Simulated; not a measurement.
**SnI4: field gradients at two levels of theory**

Cell: a Materials Project structure (computed, not necessarily an observed phase), its atoms then relaxed with PBE in this cell.

```
Sn I
1.0
    12.61587    0.00000    0.00000
     0.00000   12.61587    0.00000
     0.00000    0.00000   12.61587
Sn I
8 32
Direct
  0.13171 0.13171 0.13171
  0.36829 0.86829 0.63171
  0.63171 0.36829 0.86829
  0.86829 0.63171 0.36829
  0.86829 0.86829 0.86829
  0.63171 0.13171 0.36829
  0.36829 0.63171 0.13171
  0.13171 0.36829 0.63171
  0.25532 0.25532 0.25532
  0.24468 0.74468 0.75532
  0.75532 0.24468 0.74468
  0.74468 0.75532 0.24468
  0.74468 0.74468 0.74468
  0.75532 0.25532 0.24468
  0.24468 0.75532 0.25532
  0.25532 0.24468 0.75532
  0.01454 0.00196 0.25664
  0.25664 0.01454 0.00196
  0.00196 0.25664 0.01454
  0.49804 0.74336 0.51454
  0.75664 0.48546 0.99804
  0.99804 0.75664 0.48546
  0.24336 0.98546 0.50196
  0.74336 0.51454 0.49804
  0.50196 0.24336 0.98546
  0.51454 0.49804 0.74336
  0.98546 0.50196 0.24336
  0.48546 0.99804 0.75664
  0.98546 0.99804 0.74336
  0.74336 0.98546 0.99804
  0.99804 0.74336 0.98546
  0.50196 0.25664 0.48546
  0.24336 0.51454 0.00196
  0.00196 0.24336 0.51454
  0.75664 0.01454 0.49804
  0.25664 0.48546 0.50196
  0.49804 0.75664 0.01454
  0.48546 0.50196 0.25664
  0.01454 0.49804 0.75664
  0.51454 0.00196 0.24336
```

Atoms are numbered from 1 in the order listed; like atoms form one site, named after its first atom.

First run. All values are calculated (DFT, PBE, plane waves and PAW, scalar-relativistic, 420 eV cutoff, Γ-centred 3×3×3 k-points, Fermi–Dirac smearing 0.02 eV), not measured.

```tsv
site	atom	V_zz (10²¹ V/m²)	η
Sn	1	-0.61	0.00
I9	9	87.5	0.00
I17	17	85.4	0.02
```

Second run. The same atoms and settings, except that the functional is LDA.

Question: What does the second run give?

Answer: 

| site | atom | V_zz | η | change of V_zz |
| --- | --- | --- | --- | --- |
| Sn | 1 | -0.60 | 0.00 | +0.01 |
| I9 | 9 | 88.2 | 0.00 | +0.67 |
| I17 | 17 | 85.8 | 0.02 | +0.42 |

The largest change of V_zz is on I9, from 87.5 to 88.2. In per cent, |V_zz| changes by -2 on Sn, 0 to +1 on I (all sites that start above 0.5).

Without spin–orbit coupling the gradients at and beside I can be off by some per cent, at some sites by more.
For the second run: The largest force is 0.3 eV/Å, so the atoms aren't at the calculated equilibrium and relaxing them would move these values.

Cost: of two timed runs behind this (inputs of 40 atoms), the shorter took 67 s of wall time and the longer 2.4 min, on 4 threads of Intel Xeon 6975P-C (Granite Rapids). Launch command: `dft run input.yaml --threads 4 --pin off --max-ram 10240MiB --backend cpu --events-out ev --progress --plain --runs-dir out`. The hosts were shared, and the program was a development build.
